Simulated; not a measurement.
A plane-wave DFT run (scalar-relativistic PAW potentials unless the input names others): input and command.

```yaml
crystal:
  lattice:
    - [5.2800870442, 0.0, 0.0]
    - [0.0, 9.8611948694, 0.0]
    - [0.0, 0.0, 4.0400196308]
  atoms:
    - { symbol: Si, position: [0.0, 0.0, 0.0] }
    - { symbol: Si, position: [0.5, 0.5, 0.0] }
    - { symbol: Si, position: [0.3718082307, 0.8619046249, 0.5] }
    - { symbol: Si, position: [0.6281917693, 0.1380953751, 0.5] }
    - { symbol: Si, position: [0.8718082307, 0.6380953751, 0.5] }
    - { symbol: Si, position: [0.1281917693, 0.3619046249, 0.5] }
    - { symbol: Ru, position: [0.0, 0.5, 0.0] }
    - { symbol: Ru, position: [0.5, 0.0, 0.0] }
    - { symbol: Ru, position: [0.1576089925, 0.7734695875, 0.0] }
    - { symbol: Ru, position: [0.8423910075, 0.2265304125, 0.0] }
    - { symbol: Ru, position: [0.6576089925, 0.7265304125, 0.0] }
    - { symbol: Ru, position: [0.3423910075, 0.2734695875, 0.0] }
    - { symbol: Ru, position: [0.3338694753, 0.608903541, 0.5] }
    - { symbol: Ru, position: [0.6661305247, 0.391096459, 0.5] }
    - { symbol: Ru, position: [0.8338694753, 0.891096459, 0.5] }
    - { symbol: Ru, position: [0.1661305247, 0.108903541, 0.5] }
basis:
  ecutwfc: 420
kpoints:
  mp_grid: { grid: [8, 4, 10] }
hamiltonian:
  xc: pbe
scf:
  occupations: { method: gaussian, width: 0.1 }
  mixing: { algorithm: anderson, beta: 1.5, ndim: 1, preconditioner: none }
  max_iter: 60
output:
  forces: true
  eigenvalues: true
  stress: true
```

```bash
dft run input.yaml --threads 4 --pin off --max-ram 8192MiB --backend cpu --events-out ev --progress --plain --runs-dir out
```

Will this input run?

The program refuses it, because of mixing far too strong (scf.mixing: not typed → {"algorithm": "anderson", "beta": 1.5, "ndim": 1, "preconditioner": "none"}). Without that key it is accepted.

Abridged log:
```
Error: invalid value for `scf.mixing.beta`: must be finite and in (0, 1]; got 1.5
```